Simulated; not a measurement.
MnNi3:

```xyz
4
Lattice="3.5930 0.0000 0.0000 0.0000 3.5930 0.0000 0.0000 0.0000 3.5930" Properties=species:S:1:pos:R:3 pbc="T T T"
Ni    1.7965    1.7965    0.0000
Ni    1.7965    0.0000    1.7965
Ni    0.0000    1.7965    1.7965
Mn    0.0000    0.0000    0.0000
```

Base run:

* Program: an electronic-structure code
* Functional: PBE
* Potentials or basis: built-in PAW
* Cutoff: 420 eV (not typed: the program's choice for these potentials)
* k mesh: 6 × 6 × 6
* Occupations: fermi-dirac, width 0.05 eV
* Spin: collinear spin, ferromagnetic start
* Starting moments: [1.0, 1.0, 1.0, 4.0] μB
* Fixed moment: 7 μB

Its results: pressure 4.7 GPa; site moments Ni +1.07; Mn +3.59 μB.

Problem. The run is repeated on the same cell with these changes: fixed moment from 7 μB to 1.8 μB; moments at the start from [1.0, 1.0, 1.0, 4.0] to [0.26, 0.26, 0.26, 1.03]. What comes out?

Solution. Pressure -8.7 GPa; site moments Ni -0.17; Mn +2.26 μB.

Caveats: the total moment is fixed, so each spin has its own Fermi level; the thresholds are loose for stress.

Timing: of two timed runs behind this (PBE single point; inputs of 4 atoms), the shorter needed 3.6 s of wall time and the longer 5.7 s, on 2 threads of Arm Neoverse V1. The hosts were shared with other jobs. The program was a development build.
